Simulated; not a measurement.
Set up this calculation, as the native input.

- Task: relaxation of cell and atoms
- Functional: RPBE
- Dispersion: D4
- Potentials or basis: built-in PAW
- Cutoff: 420 eV (not typed: the program's choice for these potentials)
- k mesh: 9 × 9 × 9
- Occupations: fermi-dirac, width 0.05 eV
- Spin: no spin polarisation

BaAs2Ru2:

```
CELL_PARAMETERS angstrom
-2.08560 2.08560 6.21246
2.08560 -2.08560 6.21246
2.08560 2.08560 -6.21246
ATOMIC_POSITIONS crystal
Ba 0.00000 0.00000 0.00000
Ru 0.25000 0.75000 0.50000
Ru 0.75000 0.25000 0.50000
As 0.34863 0.34863 0.00000
As 0.65137 0.65137 0.00000
```

The cell is a database's computed one.

The input as run:

input.yaml

```yaml
crystal:
  lattice:
    - [-2.0856048413, 2.0856048413, 6.2124597899]
    - [2.0856048413, -2.0856048413, 6.2124597899]
    - [2.0856048413, 2.0856048413, -6.2124597899]
  atoms:
    - { symbol: Ba, position: [0.0, 0.0, 0.0] }
    - { symbol: Ru, position: [0.25, 0.75, 0.5] }
    - { symbol: Ru, position: [0.75, 0.25, 0.5] }
    - { symbol: As, position: [0.34863274, 0.34863274, 0.0] }
    - { symbol: As, position: [0.65136726, 0.65136726, 0.0] }
hamiltonian:
  xc: rpbe
  pseudopotentials: { kind: paw }
  dispersion: d4
kpoints:
  mp_grid: { grid: [9, 9, 9] }
scf:
  occupations: { method: fermi_dirac, width: 0.05 }
output:
  forces: true
  stress: true
relax:
  f_tol: 0.01
  max_steps: 40
  cell: { stress_tol: 0.05 }
```

Potentials or basis: built-in PAW.

Command:

```bash
$ dft run input.yaml --threads 2 --pin off --max-ram 5632MiB --backend cpu --events-out ev --progress --plain --runs-dir out
```

Results of the run:

```
Relaxed volume                         : 20.96 Å³/atom
Relaxed cell                           : a = 6.738 Å, b = 6.738 Å, c = 6.738 Å, α = 144.05°, β = 144.05°, γ = 51.75°
Space group after relaxing (to 0.05 Å) : I4/mmm (No. 139)
Energy gained by relaxing              : 6.9 meV/atom
Ionic steps                            : 6
Pressure after relaxing                : 0.0 GPa
```

Caveat: the plane-wave basis is chosen anew once the cell has moved, so the energies of steps on either side of that aren't comparable; the PAW data sets come from PBE, with cores solved anew for the run's functional, which leaves a small shift of forces and pressure.

Wall time 30 s on 2 threads of Intel(R) Xeon(R) 6975P-C (Granite Rapids), with other jobs on the host, peak memory 0.68 GiB.
